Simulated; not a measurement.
**YN: what symmetry allows forces and stress to be**

```
CELL_PARAMETERS angstrom
0.00498 2.70474 2.46642
2.70474 0.00498 2.46642
2.69161 2.69161 0.01811
ATOMIC_POSITIONS crystal
Y 0.99534 0.99534 0.00009
N 0.75466 0.75466 0.74991
```

Level of theory: DFT PBE, scalar-relativistic, plane waves, PAW.

Plane waves to 420 eV, a k mesh through Γ of 10×10×10 on the computed 2-atom cell and Gaussian smearing (0.02 eV); no spin polarisation.

This distorted cell has space group Cm, with 2 operations.

Problem. Without a calculation: in which directions can each atom feel a force?

Solution. A force must be left unchanged by every operation that keeps its atom in place, so it lies in the space that those operations leave fixed. Atoms that the group maps onto each other feel forces of one size.
```csv
atom,site symmetry,operations at the site,equivalent to atom,allowed force (Cartesian)
Y1,m,2,1,"in the plane normal to (0.71, -0.71, 0.00)"
N2,m,2,2,"in the plane normal to (0.71, -0.71, 0.00)"
```

That leaves 4 independent force components of 6, tied by 2 conditions that the forces sum to zero, so 2 remain. A relaxation in this cell that keeps the symmetry moves the atoms in these directions alone.

Problem. And the stress tensor?

Solution. It must be invariant under the point group, which leaves 4 independent components: xx = yy, yz = xz.

Problem. Do the computed values obey this?

Solution. Yes. Forces (eV/Å):
```
Y1   0.197  0.197  0.400
N2  -0.197 -0.197 -0.400
```

Stress (GPa, compression positive, xx yy zz yz xz xy): 2.73 2.73 3.65 0.21 0.21 1.96. The program imposes the same operations on density, forces and stress, so this confirms the analysis and is no independent test of the calculation.

This zinc-blende form isn't the usual stable structure of the compound.

Time and hardware: the PBE single point behind this (2 atoms in its input) took 20 s of wall time on one thread (processor not recorded). Command: `dft run input.yaml --threads 1 --pin off --max-ram 1331MiB --backend cpu --events-out ev --progress --plain --runs-dir out`. The program was a development build.
